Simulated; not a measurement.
**Energy landscape near a HgS structure**

All numbers below come from DFT PBEsol, scalar-relativistic, plane waves, PAW.

Cutoff 420 eV; k points 14×14×14 on the computed 2-atom cell (Γ-centred); Gaussian smearing, width 0.10 eV; no spin polarisation.

Reference cell:

```
CELL_PARAMETERS angstrom
0.00000 2.79076 2.79076
2.79076 0.00000 2.79076
2.79076 2.79076 0.00000
ATOMIC_POSITIONS crystal
Hg 0.00000 0.00000 0.00000
S 0.50000 0.50000 0.50000
```

Each variant moves atoms of this cell by the vectors given, if any (Å), and then applies a symmetric strain (tensor components, Cartesian axes). The reference cell isn't relaxed at this level. Energies are per atom at zero smearing, counted from the lowest variant. Pressure is positive in compression.

1. strain (xx yy zz yz xz xy, %) 1.53 1.53 1.53 0.00 0.00 0.00
2. strain (xx yy zz yz xz xy, %) 4.30 4.30 4.30 0.00 0.00 0.00
3. strain (xx yy zz yz xz xy, %) 3.95 3.95 3.95 0.00 0.00 0.00
4. strain (xx yy zz yz xz xy, %) 4.74 4.74 4.74 0.00 0.00 0.00
5. strain (xx yy zz yz xz xy, %) -3.33 -3.33 -3.33 0.00 0.00 0.00
6. strain (xx yy zz yz xz xy, %) -3.09 -3.09 -3.09 0.00 0.00 0.00

```
variant  ΔE (meV/atom) P (GPa) space group
      1           58.9    -7.06        Fm-3m
      2          160.9    -9.72        Fm-3m
      3          145.9    -9.47        Fm-3m
      4          180.1   -10.01        Fm-3m
      5            2.2     2.77        Fm-3m
      6            0.0     2.09        Fm-3m
```

Spin–orbit coupling is left out, which can shift energies with elements as heavy as these.

This rock-salt form isn't the usual stable structure of the compound.

Time and hardware: 6 timed runs behind this (PBEsol single point; inputs of 2 atoms) took 6.8 to 10 s of wall time each (median 8.4 s), on one thread (processor not recorded). Launch command: `dft run input.yaml --threads 1 --pin off --max-ram 1331MiB --backend cpu --events-out ev --progress --plain --runs-dir out`. The program was a development build.
